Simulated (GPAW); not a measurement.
# SiS2 (I-42d) in GPAW: reference runs

How does SiS2 come out in PBE? The cell is run as given.

All numbers are computed with GPAW 26.7.0; they aren't measurements. Logs are shortened: lines on timing, memory, paths and dates and some standing lists are left out, and cuts for length are marked. The log counts tension as positive stress, the text compression.

## 1. The crystal as given

It takes space group I-42d (No. 122, tetragonal). The conventional cell has a = 5.559 Å, b = 5.559 Å, c = 8.674 Å, α = 90.00°, β = 90.00°, γ = 90.00°. S (site symmetry 2) is surrounded by 2 Si at 2.14 Å. Si (site symmetry -4) is surrounded by 4 S at 2.14 Å.

The cell comes from a database or a generator and needn't be the stable form of this composition.

## 2. Single point, PBE

File run.py:

```python
from ase import Atoms
from ase.dft.bandgap import bandgap
from ase.io import write
from ase.units import GPa
from gpaw import GPAW, PW

atoms = Atoms(['S', 'S', 'S', 'S', 'Si', 'Si'],
              cell=[[-2.7796146958, 2.7796146958, 4.3369798791],
                    [2.7796146958, -2.7796146958, 4.3369798791],
                    [2.7796146958, 2.7796146958, -4.3369798791]],
              scaled_positions=[[0.65798887, 0.625, 0.53298887],
                                [0.375, 0.90798887, 0.03298887],
                                [0.875, 0.34201113, 0.96701113],
                                [0.09201113, 0.125, 0.46701113],
                                [0.0, 0.0, 0.0],
                                [0.75, 0.25, 0.5]],
              pbc=True)

calc = GPAW(mode=PW(600),
            xc='PBE',
            kpts={'size': (7, 7, 7), 'gamma': True},
            occupations={'name': 'fermi-dirac', 'width': 0.05},
            nbands=30,
            convergence={'density': 1e-05, 'energy': 1e-05},
            maxiter=150,
            txt='gpaw.txt')
atoms.calc = calc
energy = atoms.get_potential_energy()
forces = atoms.get_forces()
stress = atoms.get_stress()
calc.write('gs.gpw')
write('result.traj', atoms)
print(f'Energy: {energy:.6f} eV')
print('Forces (eV/A):')
print(forces.round(4))
print('Stress (GPa):', (stress / GPa).round(3))
print('Fermi level:', round(calc.get_fermi_level(), 4), 'eV')
print(f'Gap: {bandgap(calc)[0]:.4f} eV, direct: {bandgap(calc, direct=True)[0]:.4f} eV')
```

Potentials or basis: GPAW PAW data sets (gpaw-data 1.2.1), pw.

Launch:

```console
$ OMP_NUM_THREADS=1 python run.py
```

gpaw.txt:

```text
__  _  _
 | _ |_)|_||  |
 |__||  | ||/\| - 26.7.0

Input parameters:
  mode=PW(ecut=600.0),
  convergence={'density': 1e-05, 'energy': 1e-05},
  kpts=MonkhorstPack(size=(7, 7, 7), gamma=True),
  maxiter=150,
  nbands=30,
  occupations=Occupations(name='fermi-dirac', width=0.05),
  xc=XC(name='PBE')

Diagonalizing LCAO Hamiltonian
Converting LCAO to pw mode

           S
             S
          Si  S

        Si
            S

Atoms  # Å, Bohr magnetons
|   | symbol |         x |         y |         z |    initial magnetic moments |
|---|--------|-----------|-----------|-----------|-----------------------------|
| 0 |      S |  1.389807 |  1.573200 |  3.252735 | ( 0.0000,  0.0000,  0.0000) |
| 1 |      S |  1.573200 | -1.389807 |  5.421225 | ( 0.0000,  0.0000,  0.0000) |
| 2 |      S |  1.206415 |  4.169422 |  1.084245 | ( 0.0000,  0.0000,  0.0000) |
| 3 |      S |  1.389807 |  1.206415 | -1.084245 | ( 0.0000,  0.0000,  0.0000) |
| 4 |     Si |  0.000000 |  0.000000 |  0.000000 | ( 0.0000,  0.0000,  0.0000) |
| 5 |     Si | -0.000000 |  2.779615 |  2.168490 | ( 0.0000,  0.0000,  0.0000) |

Unit cell  # Å
| periodic |         x |         y |         z |  lengths |     angles |
|----------|-----------|-----------|-----------|----------|------------|
|      yes | -2.779615 |  2.779615 |  4.336980 | 5.853367 | 123.297647 |
|      yes |  2.779615 | -2.779615 |  4.336980 | 5.853367 | 123.297647 |
|      yes |  2.779615 |  2.779615 | -4.336980 | 5.853367 |  84.377312 |

Number of symmetries: 4
Symmetry operations  # r_c * U_cc + t_c -> r_c
|   | kind |            matrix            |
|---|------|------------------------------|
| 0 |  E   |  1, 0, 0,  0, 1, 0,  0, 0, 1 |
| 1 |  C2  |  0, 1, 0,  1, 0, 0, -1,-1,-1 |
| 2 |  S4  |  0, 0, 1, -1,-1,-1,  0, 1, 0 |
| 3 |  S4  | -1,-1,-1,  0, 0, 1,  1, 0, 0 |

BZ-sampling:
  Number of BZ points: 343
  Number of IBZ points: 52

  Monkhorst-Pack size: [7, 7, 7]
  Monkhorst-Pack shift: [0, 0, 0]

K-points  # in reciprocal-cell coordinates
|     |                                coordinates |     weight |
|-----|--------------------------------------------|------------|
|   0 | (  0.00000000,   0.00000000,   0.00000000) | 0.00291545 |
|   1 | (  0.14285714,  -0.14285714,   0.00000000) | 0.01166181 |
|   2 | (  0.14285714,  -0.14285714,   0.14285714) | 0.01166181 |
|   3 | (  0.14285714,   0.00000000,   0.00000000) | 0.02332362 |
|   4 | (  0.14285714,   0.14285714,  -0.14285714) | 0.00583090 |
|   5 | (  0.28571429,  -0.28571429,  -0.14285714) | 0.01166181 |
|   6 | (  0.28571429,  -0.28571429,   0.00000000) | 0.01166181 |
|   7 | (  0.28571429,  -0.28571429,   0.14285714) | 0.01166181 |
|   8 | (  0.28571429,  -0.28571429,   0.28571429) | 0.01166181 |
|   9 | (  0.28571429,  -0.14285714,  -0.14285714) | 0.02332362 |
| ... |                                            |            |
|  51 | (  0.42857143,   0.42857143,   0.42857143) | 0.02332362 |

Plane wave coefficients: 4521
Cutoff: 600.0 eV

Spin-components: 1 (collinear spins)
Bands:           30
Projectors:      30
Spin-degeneracy: 2
Datatype:        complex128

Density:
  Valence electrons: 32.0
  Components: 1
  Grid points: [35 35 35]
  Charge: 0.0  # |e|

Potential:
  Grid points: [35 35 35]

species:
  S:
    name:    Sulfur
    Z:       16.0
    valence: 6
    core:    10
    charge:  0.0  # [|e|]
    compensation charges:
      type: gauss
      rc: 0.24  # [Å]
      lmax: 2
    cutoffs:
      filter: 1.77  # [Å]
      core: 1.66  # [Å]
    projectors
    | kind |    occ | energy [eV] | rcut [Å] |
    |------|--------|-------------|----------|
    |   3s |  2.000 |     -17.254 |    0.974 |
    |   3p |  4.000 |      -7.008 |    0.979 |
    |    s |        |       9.957 |    0.974 |
    |    p |        |      20.203 |    0.979 |
    |    d |        |       0.000 |    0.900 |

    Using partial waves for S as LCAO basis

  Si:
    name:    Silicon
    Z:       14.0
    valence: 4
    core:    10
    charge:  0.0  # [|e|]
    compensation charges:
      type: gauss
      rc: 0.33  # [Å]
      lmax: 2
    cutoffs:
      filter: 1.86  # [Å]
      core: 2.06  # [Å]
    projectors
    | kind |    occ | energy [eV] | rcut [Å] |
    |------|--------|-------------|----------|
    |   3s |  2.000 |     -10.812 |    1.058 |
    |   3p |  2.000 |      -4.081 |    1.058 |
    |    s |        |      16.399 |    1.058 |
    |    p |        |      23.130 |    1.058 |
    |    d |        |       0.000 |    1.058 |

    Using partial waves for Si as LCAO basis

Reference energy: -59203.168091  # eV

eigensolver:
  PPCG
  Converge bands: occupied
  niter=2

density mixing:
  MSR1-Mixer
  Pratt-step length: 0.05
  Maximum mixing coefficient: 0.75
  Old densities: 10
  SVD Regularization: 0.005
  Good broyden scale: 1.0
  Trust region scale: 1.0
  Backstep threshold: 4.0
  History deletion threshold: 6.0
  Fourier metric: weight=20.0, sigma=0.015

occupation numbers:
  Fermi-Dirac:
    width: 0.0500  # eV

poisson solver:
  ecut: 4800.0  # eV

xc functional:
  name: PBE with 2 nearest neighbor stencil

convergence criteria:
- Maximum integral of absolute [dens]ity change: 1e-05 electrons / valence electron
- Maximum [total energy] change in last 3 cyles: 1e-05 eV / valence electron
- Maximum integral of absolute [eigenst]ate change: 4e-08 eV^2 / valence electron
maximum number of iterations: 150

SCF iterations
|iter     | |      energy | eigst |  dens |
|---------|-|-------------|-------|-------|
|iter:   1| |  -31.332387 | +0.16 |       |
|iter:   2| |  -31.283188 | -1.62 | -0.95 |
|iter:   3| |  -30.973938 | -1.48 | -0.98 |
|iter:   4| |  -30.850203 | -2.11 | -1.41 |
|iter:   5| |  -30.846915 | -3.42 | -1.86 |
|iter:   6| |  -30.847513 | -4.14 | -2.17 |
|iter:   7| |  -30.847592 | -5.27 | -2.90 |
|iter:   8| |  -30.847593c| -6.84 | -3.79 |
|iter:   9| |  -30.847594c| -7.80c| -4.24 |
|iter:  10| |  -30.847594c| -8.26c| -4.95 |
|iter:  11| |  -30.847594c| -8.82c| -5.56c|

Converged in 11 steps
Energy contributions relative to reference atoms: (reference = -59203.168091)

Energy contributions:
  Kinetic:          39.394602
  Coulomb:         -37.153810
  Zero:              0.306568
  External:          0.000000
  Xc:              -33.394954
  Entropy:          -0.000000
  Spinorbit:         0.000000
  ----------------------------
  Free energy:     -30.847594
  Extrapolated:    -30.847594

dipole moment: (-4.944203, -7.074868, -9.376563)  # |e|*Ang

Fermi level: 4.765
Eigenvalues  # (at kpt = [0.000, 0.000, 0.000])
| band index |      eig [eV] | occ [0-2] |
|------------|---------------|-----------|
|          0 |       -11.345 |     2.000 |
|        ... |               |           |
|          8 |        -1.160 |     2.000 |
|          9 |        -0.353 |     2.000 |
|         10 |         1.159 |     2.000 |
|         11 |         1.515 |     2.000 |
|         12 |         1.515 |     2.000 |
|         13 |         2.350 |     2.000 |
|         14 |         2.350 |     2.000 |
|         15 |         2.698 |     2.000 |
|         16 |         6.040 |     0.000 |
|         17 |         7.050 |     0.000 |
|         18 |         7.270 |     0.000 |
|         19 |         8.463 |     0.000 |
|         20 |         8.463 |     0.000 |
|         21 |         9.099 |     0.000 |
|         22 |        10.365 |     0.000 |
|         23 |        10.365 |     0.000 |
|        ... |               |           |
|         29 |        13.618 |     0.000 |

Gap: 3.234 eV
Transition (v -> c):
  (s=0, k=27, n=15, [0.43, -0.29, 0.29]) -> (s=0, k=0, n=16, [0.00, 0.00, 0.00])
Direct/indirect transitions are different
Direct gap: 3.342 eV
Transition at: (s=0, k=0, n=15, [0.00, 0.00, 0.00])

Forces  # eV/Ang
|        x |        y |        z |
|----------|----------|----------|
|  0.00002 | -0.31177 |  0.00001 |  # S    0
| -0.31177 | -0.00002 | -0.00001 |  # S    1
|  0.31177 |  0.00002 | -0.00001 |  # S    2
| -0.00002 |  0.31177 |  0.00001 |  # S    3
|  0.00000 |  0.00000 |  0.00000 |  # Si   4
|  0.00000 |  0.00000 |  0.00000 |  # Si   5

Stress tensor  # eV/Ang^3
|         x |         y |         z |
|-----------|-----------|-----------|
| -0.016880 |  0.000000 | -0.000000 |
|  0.000000 | -0.016880 | -0.000000 |
| -0.000000 | -0.000000 | -0.012838 |

# Writing to gs.gpw (mode='')
```

Run time: 3.1 min. Hardware: 1 thread of Arm Neoverse V1, shared host; peak memory 0.36 GiB.

Results:

```
Free energy            : -30.8476 eV
Pressure               : 2.5 GPa
Largest force          : 0.312 eV/Å
Band gap on the k mesh : 3.23 eV, indirect (least direct gap 3.34 eV)
```

Forces on the atoms (eV/Å):
```
S    0.000 -0.312  0.000
S   -0.312  0.000  0.000
S    0.312  0.000  0.000
S    0.000  0.312  0.000
Si   0.000  0.000  0.000
Si   0.000  0.000  0.000
```

Stress tensor (GPa, compression positive):
```
2.70 0.00 0.00
0.00 2.70 0.00
0.00 0.00 2.06
```

Levels at points of the mesh, in eV from the valence-band top:
```tsv
k point	band 13	band 14	band 15	band 16	band 17	band 18	band 19	band 20
(0.00, 0.00, 0.00)	-1.29	-0.46	-0.46	-0.11	3.23	4.24	4.46	5.66
```

Caveat: an odd mesh through Γ misses points on the zone boundary, where band edges often lie.
